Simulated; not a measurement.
Runs of the program on GdSi2Ru2. Symmetry: I4/mmm, No. 139, tetragonal system. The conventional cell has a = 4.176 Å, b = 4.176 Å, c = 9.607 Å, α = 90.00°, β = 90.00°, γ = 90.00°. Gd (site symmetry 4/mmm) has 8 Ru at 3.18 Å and 10 Si at 3.22 to 3.52 Å as nearest neighbours. Ru (site symmetry -4m2) is surrounded by 4 Si at 2.37 Å. Si (site symmetry 4mm) has 4 Ru at 2.37 Å and 1 Si at 2.57 Å as nearest neighbours. The cell is a database's computed one.

```csv
task,level,cell,cutoff (eV),gap on the mesh (eV),pressure (GPa),moment (μB),relaxed volume (Å³/atom),largest force (eV/Å)
relaxation of cell and atoms,PBEsol+D3(BJ)+ATM,relaxed,420,none,0.0,7.09,16.01,-
relaxation of cell and atoms,PBEsol+D3(BJ),relaxed,420,none,0.0,7.09,(a),-
projected density of states,LDA,as given,420,none,-6.7,7.07,-,(b)
relaxation of cell and atoms,PBEsol,relaxed,420,none,0.0,7.09,16.42,-
projected density of states,r2SCAN,as given,500,none,-0.3,(c),-,0.06
single point,PBEsol,as given,420,none,-3.1,7.09,-,0.03
relaxation of cell and atoms,PBEsol+D4,relaxed,420,none,0.0,7.09,16.16,-
```

Alike in all rows: potentials or basis built-in PAW; spin collinear, ferromagnetic start; k mesh 9 × 9 × 9; smearing fermi-dirac 0.05 eV.

Q: Fill in the values left out.

A: (a) 15.91; (b) 0.14; (c) 7.19.

Caveats: spin-orbit coupling is left out, which moves the levels of the heavy elements; without U or exact exchange the f levels are misplaced, which can close gaps and shift moments and volumes; the PAW data sets come from PBE, with cores solved anew for the run's functional, which leaves a small shift of forces and pressure; the plane-wave basis is chosen anew once the cell has moved, so the energies of steps on either side of that aren't comparable (some runs); pairwise dispersion overbinds metals, which lowers pressure and volume (some runs); the density of states is complete only up to the lowest level of the last band computed (some runs); the magnetic or orbital state may not be the lowest (some runs).

A k mesh can miss the band edges, and the runs leave out spin-orbit coupling on Gd, Ru.

A gap of «none» marks a metal or a gap under the smearing width.

Not every run made on this cell is shown here.

Time and hardware: 7 timed runs behind this (inputs of 5 atoms) took 50 s to 4.3 min of wall time each (median 3.7 min), on 1 to 2 threads of AMD EPYC 7R43 (Zen 3) or Intel Xeon at 2.3 GHz. Of these: PBEsol single point, 50 s on 2 threads; PBEsol cell relaxation, 2.9 min on 2 threads; PBEsol+D4 cell relaxation, 3.5 min on one thread; PBEsol+D3(BJ) cell relaxation, 4.3 min on one thread. Launch command of the longest: `dft run input.yaml --threads 1 --pin off --max-ram 3584MiB --backend cpu --events-out ev --progress --plain --runs-dir out`. Each time covers all that its run computed. The hosts were shared, so the times are rough. The program was a development build.
